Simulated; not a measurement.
# NiI2: the cost of one run

Method: DFT, PBE, all-electron LAPW, scalar-relativistic.

The COD entry's cell or inner coordinates are ideal or old and differ from later refinements, so a difference from it is no clean test against experiment.

### 1 The system as given

The structure is trigonal, space group R-3m (No. 166). The conventional cell has a = 3.892 Å, b = 3.892 Å, c = 19.634 Å, α = 90.00°, β = 90.00°, γ = 120.00°. Ni (site symmetry -3m) has 6 I at 2.78 Å as nearest neighbours. Around I (site symmetry 3m) lie 3 Ni at 2.78 Å.

As a file:

```
Ni I
1.0
     1.94600    1.12352    6.54467
    -1.94600    1.12352    6.54467
     0.00000   -2.24705    6.54467
Ni I
1 2
Direct
  0.00000 0.00000 0.00000
  0.25000 0.25000 0.25000
  0.75000 0.75000 0.75000
```

Atoms are numbered in the order of the input: Ni1, I2, I3.

### 2 Free moments, LAPW

input.yaml

```yaml
crystal:
  lattice:
    - [1.946, 1.1235236238, 6.5446666667]
    - [-1.946, 1.1235236238, 6.5446666667]
    - [0.0, -2.2470472477, 6.5446666667]
  atoms:
    - { symbol: Ni, position: [0.0, 0.0, 0.0], spin: 1.5 }
    - { symbol: I, position: [0.25, 0.25, 0.25] }
    - { symbol: I, position: [0.75, 0.75, 0.75] }
magnetization:
  spin_polarized: true
kpoints:
  mp_grid: { grid: [10, 10, 10] }
scf:
  occupations: { method: fermi_dirac, width: 0.1 }
  lower_state_search: "off"
hamiltonian:
  xc: pbe
  pseudopotentials: { kind: all_electron, lapw: { basis_error: 0.001 } }
output:
  forces: true
  stress: true
  eigenvalues: false
  populations: true
```

The run is started by

```
$ dft run input.yaml --threads 2 --pin off --max-ram 6144MiB --backend cpu --events-out ev --progress --plain --runs-dir out
```

What time and memory should one allow on 2 threads of Arm Neoverse V1, shared host?

About 2.2 min, with a peak of 1.2 GiB.
